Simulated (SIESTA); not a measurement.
The system is NbRu.

```xyz
2
Lattice="3.0000 0.0000 0.0000 0.0000 3.0000 0.0000 0.0000 0.0000 3.3800" Properties=species:S:1:pos:R:3 pbc="T T T"
Ru    1.5000    1.5000    1.6900
Nb    0.0000    0.0000    0.0000
```

Base run:

- Program: SIESTA 5.4.2
- Functional: PBEsol
- Potentials or basis: PseudoDojo 0.4 standard (PBEsol files)
- Basis: DZ (energy shift 0.003 Ry; two zetas on semicore shells)
- Grid cutoff: 800 Ry
- Energy shift: 0.003 Ry
- k mesh: 9 × 9 × 8
- Occupations: fermi-dirac, width 0.05 eV
- Spin: no spin polarisation

Its results: band gap on the k mesh none (metal or under the smearing width); pressure 6.9 GPa.

Problem. The run is repeated on the same cell with these changes: basis from DZ (energy shift 0.003 Ry; two zetas on semicore shells) to SZ (energy shift 0.003 Ry). What comes out?

Solution. Band gap on the k mesh none (metal or under the smearing width); pressure 8.5 GPa.

Caveats: the basis has no polarisation orbitals; the basis of atomic orbitals isn't converged, which shifts pressures, moduli and gaps.

Time and hardware: of two timed runs behind this (PBEsol band structure; inputs of 2 atoms), the shorter took 30 s of wall time and the longer 60 s, on one thread of Arm Neoverse V1. Launch command of the longer: `siesta NbRu.fdf > NbRu.out 2>&1`. The hosts were shared with other jobs.
